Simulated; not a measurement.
**Mo3Ir polymorphs, one row open**

These are results of an electronic-structure code, DFT PBE, scalar-relativistic, plane waves, PAW, not measurements. Settings: cutoff 420 eV, Γ-centred meshes spaced at most about 0.3 Å⁻¹, and about 0.25 Å⁻¹ or finer for metals (2π included), Gaussian smearing. No spin polarisation.

Temperature and zero-point effects are left out. Rows are sorted by volume; energies count from the lowest form computed. Coordination counts all near atoms (those within 1.25 times the shortest distance at each site; a plus sign parts nearer from farther groups; a slash parts the counts of unlike sites). The table shows 6 of 7 forms computed.

```
row                          form             source  atoms       coordination  V (Å³/atom)  gap on mesh (eV)  ΔE (meV/atom)
  1      Cu3Au (L1_2) type, Pm-3m           invented      4       Mo 12, Ir 12         15.5                 0              ?
  2  Ni3Sn (D0_19) type, P6_3/mmc           invented      8       Mo 12, Ir 12         15.5                 0            137
  3    TiAl3 (D0_22) type, I4/mmm           invented      4       Mo 12, Ir 12         15.5                 0            127
  4               A15 type, Pm-3n  Materials Project      8     Mo 2+12, Ir 12         15.5                 0              0
  5                        P4/mmm           invented      4   Mo 14/8+6, Ir 14         15.6                 0            210
  6          Na3As type, P6_3/mmc           invented      8  Mo 3+6/11, Ir 5+6         16.5                 0            342
```

The cell of row 1:

```cif
data_structure
_symmetry_space_group_name_H-M 'Pm-3m'
_symmetry_Int_Tables_number 221
_cell_length_a 3.9539
_cell_length_b 3.9539
_cell_length_c 3.9539
_cell_angle_alpha 90.000
_cell_angle_beta 90.000
_cell_angle_gamma 90.000
_cell_volume 61.81
loop_
_atom_site_label
_atom_site_type_symbol
_atom_site_symmetry_multiplicity
_atom_site_Wyckoff_symbol
_atom_site_fract_x
_atom_site_fract_y
_atom_site_fract_z
_atom_site_occupancy
Mo1 Mo 3 c 0.00000 0.50000 0.50000 1
Ir1 Ir 1 a 0.00000 0.00000 0.00000 1
```

Problem. How far above the lowest form does the open row lie?

Solution. 87 meV/atom, which puts it above row 4 and below row 3. Counting all near atoms, row 1 has Mo 12, Ir 12 and the lowest form (row 4) has Mo 2+12, Ir 12.

Materials Project cells can be hypothetical, and an observed structure of this formula, if there is one, may be missing.

These runs have no spin–orbit coupling, which can matter for Ir. Cells relaxed within their symmetry can be saddle points. Some structure types and database cells were kept out of the candidates from the start, so a known form may be missing.
